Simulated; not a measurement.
Runs of the program on Bi. The structure is tetragonal, space group I4/mcm (No. 140). The conventional cell has a = 8.899 Å, b = 8.899 Å, c = 4.131 Å, α = 90.00°, β = 90.00°, γ = 90.00°. Bi (site symmetry m2m) has 7 Bi at 3.31 to 3.67 Å as nearest neighbours. This isn't the form of Bi at room conditions, which is rhombohedral.

| task | level | cutoff (eV) | basis error allowed | pressure (GPa) | largest force (eV/Å) |
| --- | --- | --- | --- | --- | --- |
| single point | PBEsol | 175 | 0.001 eV/atom | -1.8 | 0.12 |
| band structure | r2SCAN | 161 | 0.002 eV/atom | (a) | 0.04 |
| band structure | PBEsol | 161 | 0.002 eV/atom | -1.8 | 0.12 |
| band structure | LDA | 161 | 0.002 eV/atom | -2.8 | 0.16 |

Alike in all rows: potentials or basis all-electron LAPW, scalar-relativistic; no spin polarisation; cell as given; k mesh 7 × 7 × 7; smearing fermi-dirac 0.05 eV.

Problem. Estimate the missing entries.

Solution. (a) -0.7.

Not every run made on this cell is shown here.

Cost: 4 timed runs behind this (inputs of 4 atoms) needed 14 to 48 s of wall time each, on 2 threads of AMD EPYC 9R45 (Zen 5) or Arm Neoverse V2. Of these: PBEsol single point, 14 s; r2SCAN band structure, 48 s. Each time covers all that its run computed. The hosts were shared with other jobs. The program was a development build.
